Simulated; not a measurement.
A plane-wave DFT run (scalar-relativistic PAW potentials unless the input names others): input and command.

```yaml
crystal:
  lattice:
    - [0.0, 2.189864095, 2.0803708902]
    - [2.189864095, 0.0, 2.0803708902]
    - [2.189864095, 2.189864095, 0.0]
  atoms:
    - { symbol: Si, position: [0.0, 0.0, 0.0] }
    - { symbol: C, position: [0.75, 0.75, 0.75] }
basis:
  ecutwfc: "80 eV"
kpoints:
  mp_grid: { grid: [10, 10, 10] }
hamiltonian:
  xc: pbe
scf:
  occupations: { method: gaussian, width: 0.05 }
  max_iter: 75
output:
  forces: true
  eigenvalues: true
  stress: true
```

```bash
dft run input.yaml --threads 2 --pin off --max-ram 5120MiB --backend cpu --events-out ev --progress --plain --runs-dir out
```

Abridged log:
```
Pseudopotentials: kind: paw
Pseudopotential: Si, paw, valence charge 4, recommended cutoff 420 eV (normal)
Pseudopotential: C, paw, valence charge 4, recommended cutoff 420 eV (normal)
Functional definition: PBE
Crystal: 2 atoms, lattice volume = 19.953 Å³
Basis set: ecut = 80 eV, 27 PW (Γ), exchange–correlation on 18×18×20 points (8 copies of the dense FFT grid, shifted against one another)
Bands: 8, of which v1, the nominal top of the filled ones, is band 4 counted from 1 (3 counted from 0)
Symmetry: 8 space group operations
Space group: I-4m2 (ITA 119), of the structure as read, at distance tolerance 2.7e-5 Å
k-points: 102 of 1000 (time reversal used)
Initial density: superposition of atomic densities (neutral atoms: chi_scale 0, normalization atom), corrected by the library's trained network
Initial wavefunctions: pseudopotential atomic-orbital guess
Functional: x = pbe(κ = 0.804, μ = 0.21951497), c = pbe(β = 0.06672455)
SCF iter   1: F=—  HF=-876.894264 eV  |F-HF|=—  |Δ(HF+E_count)|=         —  Δρ=1.74e-1  dr2=5.33e0  ethr=1.77e-3  ⟨swp⟩=3.6  Hψ=4580  notcnv=0
SCF iter   2: F=—  HF=-874.597598 eV  |F-HF|=—  |Δ(HF+E_count)|=    2.30e0  Δρ=6.17e-2  dr2=3.53e-1  ethr=1.77e-3  ⟨swp⟩=2.0  Hψ=2444  notcnv=0  defer=4
SCF iter   3: F=—  HF=-874.497932 eV  |F-HF|=—  |Δ(HF+E_count)|=   9.97e-2  Δρ=2.03e-2  dr2=3.44e-2  ethr=1.77e-3  ⟨swp⟩=2.6  Hψ=1601  notcnv=0  defer=4
SCF iter   4: F=—  HF=-874.493751 eV  |F-HF|=—  |Δ(HF+E_count)|=   4.18e-3  Δρ=7.28e-4  dr2=8.30e-5  ethr=4.31e-4  ⟨swp⟩=1.7  Hψ=912  notcnv=0  defer=5
SCF iter   5: F=—  HF=-874.489554 eV  |F-HF|=—  |Δ(HF+E_count)|=   4.20e-3  Δρ=1.10e-4  dr2=2.54e-6  ethr=1.04e-6  ⟨swp⟩=2.3  Hψ=1087  notcnv=0  defer=5
SCF iter   6: F=-874.489553 eV  HF=-874.489553 eV  |F-HF|=1.52e-8  |Δ(HF+E_count)|=   6.82e-7  Δρ=1.05e-5  dr2=2.92e-8  ethr=1.25e-9  ⟨swp⟩=5.2  Hψ=4114  notcnv=0
SCF 1 converged in 6 iterations: F = -874.489553 eV  dr2 = 2.92e-8
SCF converged after 6 iterations
Free energy (F): -874.489553 eV
Harris-Foulkes:  -874.489553 eV  (|F-HF|=1.52e-8)
Internal energy: -874.489085 eV  (E = F + TS)
E sigma→0 (E₀):  -874.489319 eV
Entropy (-TS):   -0.000469 eV (-0.234 meV/atom)
Fermi energy:    12.209816 eV
--- Forces (eV/Å), atoms counted from 1 ---
  atom   1  Si     0.00000000     0.00000000     0.00000000
  atom   2  C      0.00000000     0.00000000     0.00000000
--- Stress (GPa, compression-positive) ---
       50.917044       0.000000       0.000000
        0.000000      50.917044       0.000000
        0.000000       0.000000      60.048378
  P = ⅓ Tr σ = 53.9608 GPa (539.608 kbar)
```

Task: What is wrong with this input?

Result: The fault is a cutoff far too low (basis.ecutwfc: 420 → "80 eV", the first being the value of the sound run). Setting it back cures it. The log, from which this was withheld above, says: «Warning: basis.ecutwfc = 80 eV is below the records' recommended 420 eV, and the density's cutoff is lower with it unless basis.ecutrho_ratio is high enough to keep the records' density cutoff: compare with a run at a higher cutoff» The run converged all the same, with an energy at zero smearing 6.3 eV/atom above the reference's, pressure 53.96 GPa, largest force 0.000 eV/Å, no gap on the mesh, so convergence alone doesn't show that an input is right. A reference run from the same start on usual settings converged with pressure 11.83 GPa, largest force 0.000 eV/Å, gap on the mesh 0.80 eV.

Time: 1.3 s on 2 threads of Intel(R) Xeon(R) Processor @ 2.50GHz (Skylake/Cascade Lake) (shared host), peak memory 0.26 GiB.